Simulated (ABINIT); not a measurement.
# Nb (Im-3m) in ABINIT: settings compared, part 2 of 2

ABINIT 10.8.3 (patched build).

## Step 5: Band structure, RPBE

The input, run.abi:

```
ndtset 2

pp_dirpath "./"
pseudos "Nb.GGA_PBE-JTH.xml"

acell 5.4462775076 5.4462775076 5.4462775076
rprim
    -0.5773502692     0.5773502692     0.5773502692
     0.5773502692    -0.5773502692     0.5773502692
     0.5773502692     0.5773502692    -0.5773502692
ntypat 1
znucl 41
natom 1
typat 1
xred
     0.0000000000     0.0000000000     0.0000000000

ecut 19.0
pawecutdg 38.0
pawxcdev 0

ixc 15

occopt 3
tsmear 0.05 eV

nstep 100

iomode 3
prtwf 0
prteig 0
prtebands 0
prtden1 1

kptopt1 1
ngkpt1 11 11 11
nshiftk1 1
shiftk1 0.0 0.0 0.0
nband1 11
tolvrs1 1.0e-9

iscf2 -2
getden2 1
nband2 17
nbdbuf2 4
tolwfr2 1.0e-11
kptopt2 -5
ndivsm2 5
prteig2 1
kptbounds2
     0.0000000000     0.0000000000     0.0000000000
     0.5000000000    -0.5000000000     0.5000000000
     0.0000000000     0.0000000000     0.5000000000
     0.0000000000     0.0000000000     0.0000000000
     0.2500000000     0.2500000000     0.2500000000
     0.5000000000    -0.5000000000     0.5000000000
```

Potentials or basis: JTH PAW PBE v2.0.

Launch:

```
$ abinit run.abi > log 2>&1
```

run.abo:

```text
.Version 10.8.3 of ABINIT
 DATASET    1 : space group Im -3 m (#229); Bravais cI (body-center cubic)
================================================================================
 Values of the parameters that define the memory need for DATASET  1.
     intxc =       0    ionmov =       0      iscf =      17    lmnmax =      18
     lnmax =       6     mgfft =      24  mpssoang =       3    mqgrid =    3001
     natom =       1  nloc_mem =       2    nspden =       1   nspinor =       1
    nsppol =       1      nsym =      48    n1xccc =       1    ntypat =       1
    occopt =       3   xclevel =       2
       mpw =         499          nfft =       13824          nkpt =          56
 PAW method is used; the additional fine FFT grid is defined by:
   mgfftf=        32    nfftf =     32768
================================================================================
================================================================================

 DATASET    2 : space group Im -3 m (#229); Bravais cI (body-center cubic)
================================================================================
 Values of the parameters that define the memory need for DATASET  2.
     intxc =       0    ionmov =       0      iscf =      -2    lmnmax =      18
     lnmax =       6     mgfft =      24  mpssoang =       3    mqgrid =    3001
     natom =       1  nloc_mem =       2    nspden =       1   nspinor =       1
    nsppol =       1      nsym =      48    n1xccc =       1    ntypat =       1
    occopt =       3   xclevel =       2
       mpw =         502          nfft =       13824          nkpt =          30
 PAW method is used; the additional fine FFT grid is defined by:
   mgfftf=        32    nfftf =     32768
================================================================================
================================================================================

--------------------------------------------------------------------------------
------------- Echo of variables that govern the present computation ------------
--------------------------------------------------------------------------------
[... 526 lines left out ...]
 ------------------------------------------------
 Atom  Sphere_radius  Integrated_density
    1        2.22094         10.14748382

================================================================================

 ----iterations are completed or convergence reached----

 Mean square residual over all n,k,spin=   44.611E-13; max=  99.670E-13
 reduced coordinates (array xred) for    1 atoms
       0.000000000000      0.000000000000      0.000000000000

 cartesian coordinates (angstrom) at end:
    1      0.00000000000000     0.00000000000000     0.00000000000000
 length scales=  5.446277507600  5.446277507600  5.446277507600 bohr
              =  2.882045939320  2.882045939320  2.882045939320 angstroms
 Eigenvalues (hartree) for nkpt=  30  k points:
 kpt#   1, nband= 17, wtk=  1.00000, kpt=  0.0000  0.0000  0.0000 (reduced coord)
  -1.49802   -0.59233   -0.59233   -0.59233    0.28646    0.51549    0.51549    0.51549
   0.61971    0.61971    1.01990    1.01990    1.01990    1.40743    1.40743    1.51255
   1.51255
 kpt#   2, nband= 17, wtk=  1.00000, kpt=  0.0714 -0.0714  0.0714 (reduced coord)
  -1.49723   -0.59569   -0.59384   -0.59384    0.30131    0.51411    0.51411    0.52226
   0.59809    0.62723    1.03983    1.04547    1.04547    1.28154    1.43277    1.49582
   1.49582
 kpt#   3, nband= 17, wtk=  1.00000, kpt=  0.1429 -0.1429  0.1429 (reduced coord)
  -1.49505   -0.60399   -0.59811   -0.59811    0.34106    0.51450    0.51450    0.54203
   0.54793    0.64596    1.08388    1.11296    1.11296    1.13537    1.42750    1.42750
   1.50847
 kpt#   4, nband= 17, wtk=  1.00000, kpt=  0.2143 -0.2143  0.2143 (reduced coord)
  -1.49205   -0.61331   -0.60438   -0.60438    0.39048    0.49129    0.52524    0.52524
   0.57323    0.66429    1.04585    1.13115    1.17513    1.17513    1.35650    1.35650
   1.54356
 kpt#   5, nband= 17, wtk=  1.00000, kpt=  0.2857 -0.2857  0.2857 (reduced coord)
[... 89 lines left out ...]
   0.63776    0.87870    0.90245    0.90245    1.19187    1.19187    1.22953    1.50919
   1.57532
 kpt#  28, nband= 17, wtk=  1.00000, kpt=  0.4167 -0.2500  0.4167 (reduced coord)
  -1.48601   -0.62538   -0.62538   -0.61058    0.40903    0.40903    0.53058    0.65679
   0.65679    0.88364    0.88622    0.88622    1.19475    1.19475    1.28103    1.40666
   1.54375
 kpt#  29, nband= 17, wtk=  1.00000, kpt=  0.4583 -0.3750  0.4583 (reduced coord)
  -1.48458   -0.62450   -0.62450   -0.62014    0.38050    0.38050    0.63098    0.68493
   0.68493    0.84970    0.84970    0.86482    1.21425    1.22494    1.22494    1.32505
   1.65630
 kpt#  30, nband= 17, wtk=  1.00000, kpt=  0.5000 -0.5000  0.5000 (reduced coord)
  -1.48400   -0.62406   -0.62406   -0.62406    0.36996    0.36996    0.70159    0.70159
   0.70159    0.82813    0.82813    0.82813    1.17202    1.24146    1.24146    1.30262
   1.73338

== END DATASET(S) ==============================================================
================================================================================

 -outvars: echo values of variables after computation  --------
            acell      5.4462775076E+00  5.4462775076E+00  5.4462775076E+00 Bohr
           etotal1    -5.7452772378E+01
            fcart1    -0.0000000000E+00 -0.0000000000E+00 -0.0000000000E+00
            rprim     -5.7735026920E-01  5.7735026920E-01  5.7735026920E-01
                       5.7735026920E-01 -5.7735026920E-01  5.7735026920E-01
                       5.7735026920E-01  5.7735026920E-01 -5.7735026920E-01
           strten1    -1.6136831937E-05 -1.6136831937E-05 -1.6136831937E-05
                       0.0000000000E+00  0.0000000000E+00  0.0000000000E+00
 Calculation completed.
```

Results:

```
Free energy                                           : -1563.3696 eV
Pressure                                              : 0.5 GPa
Band gap on the k mesh                                : none (metal or under the smearing width)
Valence electrons inside the program's atomic spheres : Nb 10.15 (radii [1.1753] Å)
```

Levels at the corners of the path, in eV from the Fermi level:
| point | band 3 | band 4 | band 5 | band 6 | band 7 | band 8 | band 9 | band 10 |
| --- | --- | --- | --- | --- | --- | --- | --- | --- |
| Γ | -29.74 | -29.74 | -5.83 | 0.41 | 0.41 | 0.41 | 3.24 | 3.24 |
| H | -30.60 | -30.60 | -3.55 | -3.55 | 5.47 | 5.47 | 5.47 | 8.91 |
| N | -30.14 | -29.75 | -3.58 | -1.56 | 2.20 | 3.26 | 3.92 | 6.21 |
| Γ | -29.74 | -29.74 | -5.83 | 0.41 | 0.41 | 0.41 | 3.24 | 3.24 |
| P | -30.38 | -30.38 | -1.05 | -1.05 | -1.05 | 4.05 | 4.05 | 9.30 |
| H | -30.60 | -30.60 | -3.55 | -3.55 | 5.47 | 5.47 | 5.47 | 8.91 |

Caveat: the PAW data sets were made with another functional, which shifts forces and pressure a little.

## Step 6: Band structure, BLYP

run.abi: that of step 5 with these lines changed.

```diff
@@ -21,3 +21,3 @@
 
-ixc 15
+ixc -106131
```

Potentials or basis: JTH PAW PBE v2.0.

Launch:

```
$ abinit run.abi > log 2>&1
```

run.abo:

```text
.Version 10.8.3 of ABINIT
 DATASET    1 : space group Im -3 m (#229); Bravais cI (body-center cubic)
================================================================================
 Values of the parameters that define the memory need for DATASET  1.
     intxc =       0    ionmov =       0      iscf =      17    lmnmax =      18
     lnmax =       6     mgfft =      24  mpssoang =       3    mqgrid =    3001
     natom =       1  nloc_mem =       2    nspden =       1   nspinor =       1
    nsppol =       1      nsym =      48    n1xccc =       1    ntypat =       1
    occopt =       3   xclevel =       2
       mpw =         499          nfft =       13824          nkpt =          56
 PAW method is used; the additional fine FFT grid is defined by:
   mgfftf=        32    nfftf =     32768
================================================================================
================================================================================

 DATASET    2 : space group Im -3 m (#229); Bravais cI (body-center cubic)
================================================================================
 Values of the parameters that define the memory need for DATASET  2.
     intxc =       0    ionmov =       0      iscf =      -2    lmnmax =      18
     lnmax =       6     mgfft =      24  mpssoang =       3    mqgrid =    3001
     natom =       1  nloc_mem =       2    nspden =       1   nspinor =       1
    nsppol =       1      nsym =      48    n1xccc =       1    ntypat =       1
    occopt =       3   xclevel =       2
       mpw =         502          nfft =       13824          nkpt =          30
 PAW method is used; the additional fine FFT grid is defined by:
   mgfftf=        32    nfftf =     32768
================================================================================
================================================================================

--------------------------------------------------------------------------------
------------- Echo of variables that govern the present computation ------------
--------------------------------------------------------------------------------
[... 518 lines left out ...]
 ------------------------------------------------
 Atom  Sphere_radius  Integrated_density
    1        2.22094         10.19692721

================================================================================

 ----iterations are completed or convergence reached----

 Mean square residual over all n,k,spin=   45.843E-13; max=  99.943E-13
 reduced coordinates (array xred) for    1 atoms
       0.000000000000      0.000000000000      0.000000000000

 cartesian coordinates (angstrom) at end:
    1      0.00000000000000     0.00000000000000     0.00000000000000
 length scales=  5.446277507600  5.446277507600  5.446277507600 bohr
              =  2.882045939320  2.882045939320  2.882045939320 angstroms
 Eigenvalues (hartree) for nkpt=  30  k points:
 kpt#   1, nband= 17, wtk=  1.00000, kpt=  0.0000  0.0000  0.0000 (reduced coord)
  -1.48340   -0.57765   -0.57765   -0.57765    0.30787    0.52918    0.52918    0.52918
   0.63377    0.63377    1.04372    1.04372    1.04372    1.43564    1.43564    1.52518
   1.52518
 kpt#   2, nband= 17, wtk=  1.00000, kpt=  0.0714 -0.0714  0.0714 (reduced coord)
  -1.48261   -0.58099   -0.57916   -0.57916    0.32275    0.52804    0.52804    0.53594
   0.61281    0.64109    1.06317    1.06911    1.06911    1.30418    1.46080    1.50883
   1.50883
 kpt#   3, nband= 17, wtk=  1.00000, kpt=  0.1429 -0.1429  0.1429 (reduced coord)
  -1.48045   -0.58925   -0.58344   -0.58344    0.36256    0.52894    0.52894    0.55567
   0.56381    0.65928    1.10669    1.13626    1.13626    1.15755    1.44206    1.44206
   1.53580
 kpt#   4, nband= 17, wtk=  1.00000, kpt=  0.2143 -0.2143  0.2143 (reduced coord)
  -1.47745   -0.59853   -0.58971   -0.58971    0.41181    0.50811    0.54017    0.54017
   0.58679    0.67744    1.06829    1.15410    1.19731    1.19731    1.37280    1.37280
   1.56354
 kpt#   5, nband= 17, wtk=  1.00000, kpt=  0.2857 -0.2857  0.2857 (reduced coord)
[... 89 lines left out ...]
   0.65206    0.89376    0.92077    0.92077    1.21482    1.21482    1.24957    1.52455
   1.59098
 kpt#  28, nband= 17, wtk=  1.00000, kpt=  0.4167 -0.2500  0.4167 (reduced coord)
  -1.47143   -0.61066   -0.61066   -0.59591    0.42726    0.42726    0.54620    0.67130
   0.67130    0.89988    0.90506    0.90506    1.21854    1.21854    1.29690    1.42470
   1.55782
 kpt#  29, nband= 17, wtk=  1.00000, kpt=  0.4583 -0.3750  0.4583 (reduced coord)
  -1.46999   -0.60981   -0.60981   -0.60546    0.39862    0.39862    0.64586    0.69877
   0.69877    0.86988    0.86988    0.88326    1.22572    1.24965    1.24965    1.34341
   1.67072
 kpt#  30, nband= 17, wtk=  1.00000, kpt=  0.5000 -0.5000  0.5000 (reduced coord)
  -1.46942   -0.60938   -0.60938   -0.60938    0.38806    0.38806    0.71454    0.71454
   0.71454    0.84945    0.84945    0.84945    1.18214    1.26669    1.26669    1.32092
   1.74573

== END DATASET(S) ==============================================================
================================================================================

 -outvars: echo values of variables after computation  --------
            acell      5.4462775076E+00  5.4462775076E+00  5.4462775076E+00 Bohr
           etotal1    -5.7480826571E+01
            fcart1    -0.0000000000E+00 -0.0000000000E+00 -0.0000000000E+00
            rprim     -5.7735026920E-01  5.7735026920E-01  5.7735026920E-01
                       5.7735026920E-01 -5.7735026920E-01  5.7735026920E-01
                       5.7735026920E-01  5.7735026920E-01 -5.7735026920E-01
           strten1    -1.2965424847E-04 -1.2965424847E-04 -1.2965424847E-04
                       0.0000000000E+00  0.0000000000E+00  0.0000000000E+00
 Calculation completed.
```

Results:

- Free energy: -1564.1330 eV
- Pressure: 3.8 GPa
- Band gap on the k mesh: none (metal or under the smearing width)
- Valence electrons inside the program's atomic spheres: Nb 10.20 (radii [1.1753] Å)

Levels at the corners of the path, in eV from the Fermi level:
```csv
point,band 4,band 5,band 6,band 7,band 8,band 9
Γ,-29.80,-5.70,0.32,0.32,0.32,3.17
H,-30.66,-3.52,-3.52,5.37,5.37,5.37
N,-29.81,-3.55,-1.60,2.41,3.17,3.82
Γ,-29.80,-5.70,0.32,0.32,0.32,3.17
P,-30.43,-1.02,-1.02,-1.02,3.94,3.94
H,-30.66,-3.52,-3.52,5.37,5.37,5.37
```

Caveat: the PAW data sets were made with another functional, which shifts forces and pressure a little.

## Step 7: The runs side by side

| level | gap on the mesh (eV) | pressure (GPa) |
| --- | --- | --- |
| PBE | none | -2.3 |
| LDA | none | -11.8 |
| PBEsol | none | -8.1 |
| RPBE | none | 0.5 |
| BLYP | none | 3.8 |

Alike in all rows: task band structure; potentials or basis JTH PAW PBE v2.0; no spin polarisation; cell as given; k mesh 11 × 11 × 11; cutoff (eV) 517; smearing fermi-dirac 0.05 eV.

Every run on the cell as given and a fine mesh finds a metal. The pressure there spans -11.8 GPa (LDA) to 3.8 GPa (BLYP); a positive pressure means that this level wants a larger cell, a negative one a smaller.

Caveats: the PAW data sets were made with another functional, which shifts forces and pressure a little (some runs).

Total energies depend on the potentials used, so only differences within one code and one set of settings carry meaning.
